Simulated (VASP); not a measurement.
# HBr (Cmc2_1) in VASP: further runs, part 3 of 3

VASP 6.6.1.

## Step 6: Single point, PBE

This run uses another cell than the first one, of 23.99 Å³/atom, 0.801 times its volume.

INCAR reads:

```
SYSTEM = HBr
PREC     = Accurate       ! precision mode
ENCUT    = 520            ! plane-wave cutoff, eV
EDIFF    = 1E-7           ! SCF threshold, eV
ISMEAR   = 0              ! smearing method
SIGMA    = 0.1            ! smearing width, eV
LREAL    = .FALSE.        ! projectors in reciprocal space
LASPH    = .TRUE.         ! aspherical terms in the spheres
NELM     = 60             ! most SCF steps
ALGO     = Normal         ! electronic algorithm
ISIF     = 2              ! what is computed and relaxed
LWAVE    = .FALSE.        ! write WAVECAR
LCHARG   = .TRUE.         ! write CHGCAR
GGA      = PE             ! functional
LELF     = .TRUE.         ! ELF
LVHAR    = .TRUE.       
NBANDS   = 16             ! bands
```

KPOINTS reads:

```
Automatic mesh
0
G
  4 4 4
  0 0 0
```

POSCAR reads:

```
HBr
1.0
    3.2539243700     -2.7044308200      0.0000000000
    3.2539243700      2.7044308200      0.0000000000
    0.0000000000      0.0000000000      5.4523062700
H Br
2 2
Direct
    0.9440702200      0.0559297800      0.6817123900
    0.0559297800      0.9440702200      0.1817123700
    0.7513659600      0.2486340700      0.4972876300
    0.2486340700      0.7513659600      0.9972876300
```

Potentials or basis: VASP PAW PBE potentials, release 64 (H, Br).

On the command line:

```sh
> cat potpaw_PBE.64/H/POTCAR potpaw_PBE.64/Br/POTCAR > POTCAR
> mpirun -np 1 vasp_std > vasp.out
```

OUTCAR:

```text
SYSTEM = HBr
   PREC = Accurate
   ENCUT = 520
   EDIFF = 1E-7
   ISMEAR = 0
   LREAL = .FALSE.
   LASPH = .TRUE.
   NELM = 60
   ISIF = 2
   GGA = PE

 ion  position               nearest neighbor table
   1  0.944  0.056  0.682-   3 1.45
   2  0.056  0.944  0.182-   4 1.45
   3  0.751  0.249  0.497-   1 1.45
   4  0.249  0.751  0.997-   2 1.45

  LATTYP: Found a base centered orthorhombic cell.
 ALAT       =     5.4088616400
 B/A-ratio  =     1.2031826978
 C/A-ratio  =     1.0080321208

  Lattice vectors:

 A1 = (  -3.2539243700,  -2.7044308200,   0.0000000000)
 A2 = (   3.2539243700,  -2.7044308200,   0.0000000000)
 A3 = (   0.0000000000,   0.0000000000,   5.4523062700)

Analysis of symmetry for initial positions (statically):
=====================================================================
 Subroutine PRICEL returns:
 Original cell was already a primitive cell.

 Routine SETGRP: Setting up the symmetry group for a
 base centered orthorhombic supercell.

 Subroutine GETGRP returns: Found  4 space group operations
 (whereof  2 operations were pure point group operations)
 out of a pool of  8 trial point group operations.

The static configuration has the point symmetry C_1h.
 The point group associated with its full space group is C_2v.

Analysis of symmetry for dynamics (positions and initial velocities):
=====================================================================
 Subroutine PRICEL returns:
 Original cell was already a primitive cell.

 Routine SETGRP: Setting up the symmetry group for a
 base centered orthorhombic supercell.

 Subroutine GETGRP returns: Found  4 space group operations
 (whereof  2 operations were pure point group operations)
 out of a pool of  8 trial point group operations.

The dynamic configuration has the point symmetry C_1h.
 The point group associated with its full space group is C_2v.

 Subroutine INISYM returns: Found  4 space group operations
 (whereof  2 operations are pure point group operations),
 and found     1 'primitive' translations

----------------------------------------------------------------------------------------

                                     Primitive cell

  volume of cell :      95.9607

  direct lattice vectors                    reciprocal lattice vectors
     3.253924370 -2.704430820  0.000000000     0.153660609 -0.184881786  0.000000000
     3.253924370  2.704430820  0.000000000     0.153660609  0.184881786  0.000000000
     0.000000000  0.000000000  5.452306270     0.000000000  0.000000000  0.183408626

  length of vectors
     4.231071952  4.231071952  5.452306270     0.240401451  0.240401451  0.183408626

  position of ions in fractional coordinates (direct lattice)
     0.944070220  0.055929780  0.681712390
     0.055929780  0.944070220  0.181712370
     0.751365960  0.248634070  0.497287630
     0.248634070  0.751365960  0.997287630

  ion indices of the primitive-cell ions
   primitive index   ion index
                 1           1
                 2           2
                 3           3
                 4           4

----------------------------------------------------------------------------------------

 KPOINTS: Automatic mesh

Automatic generation of k-mesh.
 Grid dimensions read from file:
 generate k-points for:    4    4    4

 Generating k-lattice:

  Cartesian coordinates                     Fractional coordinates (reciprocal lattice)
     0.038415152 -0.046220446  0.000000000     0.250000000 -0.000000000  0.000000000
     0.038415152  0.046220446  0.000000000    -0.000000000  0.250000000  0.000000000
     0.000000000  0.000000000  0.045852156     0.000000000  0.000000000  0.250000000

  Length of vectors
     0.060100363  0.060100363  0.045852156

  Shift w.r.t. Gamma in fractional coordinates (k-lattice)
     0.000000000  0.000000000  0.000000000

 Subroutine IBZKPT returns following result:
 ===========================================

 Found     21 irreducible k-points:

 Following reciprocal coordinates:
            Coordinates               Weight
  0.000000  0.000000  0.000000      1.000000
  0.250000  0.000000  0.000000      4.000000
  0.500000  0.000000  0.000000      2.000000
  0.250000  0.250000  0.000000      2.000000
  0.500000  0.250000  0.000000      4.000000
 -0.250000  0.250000  0.000000      2.000000
[... 13 lines left out ...]
 -0.250000  0.250000  0.500000      2.000000
  0.500000  0.500000  0.500000      1.000000
   k-points           NKPTS =     21   k-points in BZ     NKDIM =     21   number of bands    NBANDS=     16
   number of dos      NEDOS =    301   number of ions     NIONS =      4
   total plane-waves  NPLWV =  43008
   dimension x,y,z NGX =    32 NGY =   32 NGZ =   42
   dimension x,y,z NGXF=    64 NGYF=   64 NGZF=   84
   ions per type =               2   2
   NGX,Y,Z   is equivalent  to a cutoff of  12.57, 12.57, 12.81 a.u.
   NGXF,Y,Z  is equivalent  to a cutoff of  25.15, 25.15, 25.61 a.u.
 SYSTEM =  HBr
   PREC   = accura    normal or accurate (medium, high low for compatibility)
   ISTART =      0    job   : 0-new  1-cont  2-samecut
   ICHARG =      2    charge: 1-file 2-atom 10-const
   ISPIN  =      1    spin polarized calculation?
   LNONCOLLINEAR =      F non collinear calculations
   LSORBIT =      F    spin-orbit coupling
   LASPH  =      T    aspherical Exc in radial PAW
   ENCUT  =  520.0 eV  38.22 Ry    6.18 a.u.   7.87  7.87 10.14*2*pi/ulx,y,z
   NELM   =     60;   NELMIN=  2; NELMDL= -5     # of ELM steps
   EDIFF  = 0.1E-06   stopping-criterion for ELM
   LREAL  =      F    real-space projection
[... 7 lines left out ...]
   TEBEG  =    0.0;   TEEND  =   0.0 temperature during run
   PSTRESS=    0.0 pullay stress
   NELECT =      16.0000    total number of electrons
   NUPDOWN=      -1.0000    fix difference up-down
   EMIN   =  10.00;   EMAX   =-10.00  energy-range for DOS
   EFERMI =   0.00;   METHOD = LEGACY
   ISMEAR =     0;   SIGMA  =   0.10  broadening in eV -4-tet -1-fermi 0-gaus
   EFERMI_NEDOS =   21; number of points for ismear=-14 and -15
   IALGO  =     38    algorithm
   IMIX   =      4    mixing-type and parameters
     AMIX     =   0.40;   BMIX     =  1.00
     AMIX_MAG =   1.60;   BMIX_MAG =  1.00
  volume/ion in A,a.u.               =      23.99       161.89
  Fermi-wavevector in a.u.,A,eV,Ry     =   0.901053  1.702743 11.046521  0.811896
  Thomas-Fermi vector in A             =   2.024086
   LORBIT       =      0    0 simple, 1 ext, 2 COOP (PROOUT), +10 PAW based schemes
   GGA     = PE    functional components
   LHFCALC =     F    Hartree Fock is set to
   AEXX    =    0.0000 exact exchange contribution
   IVDW    =     0    specifies the selected vdW correction
   LEPSILON=     F    determine dielectric tensor
   LRPA    =     F    only Hartree local field effects (RPA)
 non-spin polarized calculation
 Gauss-broadening in eV      SIGMA  =   0.10
  energy-cutoff  :      520.00
  volume of cell :       95.96
 maximum number of plane-waves:      2604
   NGX = 15   NGY = 15   NGZ = 21

 number of electron      16.0000004 magnetization

 Free energy of the ion-electron system (eV)
  ---------------------------------------------------
  ext. energy  EPLUGINS =         0.00000000
  ---------------------------------------------------
  free energy    TOTEN  =       -11.03316397 eV

  energy without entropy =      -11.03316397  energy(sigma->0) =      -11.03316397

 E-fermi :  -1.7954     XC(G=0):  -6.9982

 val. band max:       -2.2399262147   @ k =   0.0000   0.0000   0.0000
 cond. band min:       2.4920798807   @ k =   0.0000   0.0000   0.0000
 fundamental gap:      4.7320060954
 Fermi energy:        -1.7953703927

 k-point     1 :       0.0000    0.0000    0.0000
  band No.  band energies     occupation
      1     -16.2894      2.00000
      2     -15.6638      2.00000
      3      -6.8431      2.00000
      4      -6.1973      2.00000
      5      -2.7834      2.00000
      6      -2.6190      2.00000
[... 8 lines left out ...]
     15       9.8866      0.00000
     16      10.4136      0.00000
[... 362 lines left out ...]
 k-point    21 :       0.5000    0.5000    0.5000
  band No.  band energies     occupation
      1     -15.8646      2.00000
      2     -15.8646      2.00000
      3      -6.5363      2.00000
      4      -6.5363      2.00000
      5      -3.3786      2.00000
      6      -3.3786      2.00000
[... 8 lines left out ...]
     15       9.3686      0.00000
     16       9.3686      0.00000

------------------------ aborting loop because EDIFF is reached ----------------------------------------

  FORCE on cell =-STRESS in cart. coord.  units (eV):
  Direction    XX          YY          ZZ          XY          YZ          ZX
  --------------------------------------------------------------------------------------
  -------------------------------------------------------------------------------------
  Total        0.4028033      0.6838591      0.6868896      0.0000000      0.0000000      0.0000000
  in kB        6.7252752     11.4178314     11.4684297      0.0000000      0.0000000      0.0000000
  external PRESSURE =       9.8705121 kB  Pullay stress =       0.0000000 kB

 VOLUME and BASIS-vectors are now :
 -----------------------------------------------------------------------------
  energy-cutoff  :      520.00
  volume of cell :       95.96
      direct lattice vectors                 reciprocal lattice vectors
     3.253924370 -2.704430820  0.000000000     0.153660609 -0.184881786  0.000000000
     3.253924370  2.704430820  0.000000000     0.153660609  0.184881786  0.000000000
     0.000000000  0.000000000  5.452306270     0.000000000  0.000000000  0.183408626

 POSITION                                       TOTAL-FORCE (eV/Angst)
 -----------------------------------------------------------------------------------
      3.25392     -2.40191      3.71690         0.000000     -0.205043      0.214533
      3.25392      2.40191      0.99075         0.000000      0.205043      0.214533
      3.25392     -1.35960      2.71136         0.000000      0.177606     -0.214533
      3.25392      1.35960      5.43752         0.000000     -0.177606     -0.214533
 -----------------------------------------------------------------------------------
    total drift:                               -0.000142     -0.000038      0.000185

  FREE ENERGIE OF THE ION-ELECTRON SYSTEM (eV)
  ---------------------------------------------------
  free  energy   TOTEN  =       -11.0331639691 eV

  energy  without entropy=      -11.0331639691  energy(sigma->0) =      -11.03316397
```

It took 34 s on 1 thread of Intel Xeon Platinum 8488C (Sapphire Rapids), shared host; peak memory 0.2 GiB.

What came out:

```
Free energy            : -11.0332 eV
Pressure               : 1.0 GPa
Largest force          : 0.297 eV/Å
Band gap on the k mesh : 4.73 eV, direct
```

Forces on the atoms (eV/Å):
```
H    0.000 -0.205  0.215
H    0.000  0.205  0.215
Br   0.000  0.178 -0.215
Br   0.000 -0.178 -0.215
```

Stress tensor (GPa, compression positive):
```
0.67 0.00 0.00
0.00 1.14 0.00
0.00 0.00 1.15
```

Expect the measured gap to be larger: semilocal functionals such as PBE lack the derivative discontinuity.

## Step 7: Overview

| task | cell | k mesh | cutoff (eV) | smearing | gap on the mesh (eV) | pressure (GPa) | largest force (eV/Å) |
| --- | --- | --- | --- | --- | --- | --- | --- |
| single point | Cmc2_1, 29.97 Å³/atom | 6 × 6 × 4 | 520 | gaussian 0.02 eV | 4.98 | 0.0 | 0.01 |
| relaxation of cell and atoms | relaxed | 6 × 6 × 4 | 600 | gaussian 0.02 eV | 4.98 | 0.0 | 0.01 |
| single point | Cmc2_1, 23.99 Å³/atom | 4 × 4 × 4 | 520 | gaussian 0.1 eV | 4.73 | 1.0 | 0.30 |

Alike in all rows: level PBE; potentials or basis VASP PAW PBE potentials, release 64 (H, Br); no spin polarisation.

Caveats: the relaxation stopped at its first step, so nothing moved (some runs).

Absolute energies hang on the potentials; compare differences alone.
